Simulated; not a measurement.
## What is wrong with this input? (TaO₂)

The input below was meant for crystalline TaO₂, with PBEsol, plane waves and PAW.

```yaml
crystal:
  lattice:
    - [5.007146, 0.0, 0.0]
    - [0.0, 5.007146, 0.0]
    - [0.0, 0.0, 2.876101]
  atoms:
    - { symbol: Ta, position: [0.0, 0.0, 0.5] }
    - { symbol: Ta, position: [0.5, 0.5, 0.0] }
    - { symbol: O, position: [0.714724, 0.285276, 0.5] }
    - { symbol: O, position: [0.285276, 0.714724, 0.5] }
    - { symbol: O, position: [0.214724, 0.214724, 0.0] }
    - { symbol: O, position: [0.785276, 0.785276, 0.0] }
basis:
  ecutwfc: 420
kpoints:
  mp_grid: { grid: [8, 8, 12] }
hamiltonian:
  xc: pbesol
  hubbard: { sites: [{ species: Fe, l: d, u_eff: 4.0 }] }
scf:
  occupations: { method: gaussian, width: 0.1 }
output:
  forces: true
  stress: true
  eigenvalues: true
```

Command:

```bash
dft run input.yaml --threads 1 --pin off --max-ram 2560MiB --backend cpu --events-out ev --progress --plain --runs-dir out
```

Output, shortened:

```text
Error: inconsistent input (hamiltonian.hubbard.sites[].species, crystal.atoms): hamiltonian.hubbard: Fe is not a species of this cell
```

**Question.** What is the cause?
A. A Hubbard U on a species that isn't in the cell
B. Lattice vectors converted from bohr twice
C. An SCF threshold too tight for the iterations allowed
D. An atom listed twice
E. A functional's name that the program doesn't know

**Answer.** A. The entry names no atom of the cell. The cure is the entry removed.

The change to the input:

```diff
 hamiltonian:
-  hubbard: { sites: [{ species: Fe, l: d, u_eff: 4.0 }] }
```

With the mended input the run converges and gives a pressure of -8.28 GPa, a largest force of 0.183 eV/Å, no gap.

The mended run took 9.8 s on 1 thread of Oxide Virtual Turin-like Processor (Zen 5), on a shared host, peak memory 0.48 GiB.